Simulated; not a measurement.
**RhPb and a denser form**

These are results of an electronic-structure code, DFT PBE, scalar-relativistic, plane waves, PAW, not measurements. All cells share a 420 eV cutoff and Γ-centred k meshes spaced at most about 0.3 Å⁻¹ (about 0.25 or finer for metals, 2π included). No spin polarisation.

All energies are static (0 K, no zero-point motion). All cells are relaxed at this level.

| form | space group | conventional cell | V (Å³/atom) | E over A (meV/atom) |
| --- | --- | --- | --- | --- |
| A | P6/mmm (No. 191) | a = 5.753 Å, c = 4.515 Å | 21.57 | 0 |
| B | Pm-3m (No. 221) | a = 3.380 Å | 19.31 | 203 |

Question: Estimate the pressure at which B overtakes A in enthalpy, neglecting compression.

Answer: With H = E + PV and fixed volumes, the enthalpies cross at P = ΔE/(V_A − V) for a denser form of volume V). For B: 0.203 eV / 2.26 Å³ = 0.0898 eV/Å³ = 14 GPa. (1 eV/Å³ = 160.2 GPa.) The more open form is usually the softer one, so ΔV shrinks under load and the true crossing tends to lie higher; dense phases that weren't computed may step in before it.

Origin: A, reached from a cell as deposited in COD, among other starts; B, invented. Spin–orbit coupling, which can matter for Pb, is left out.
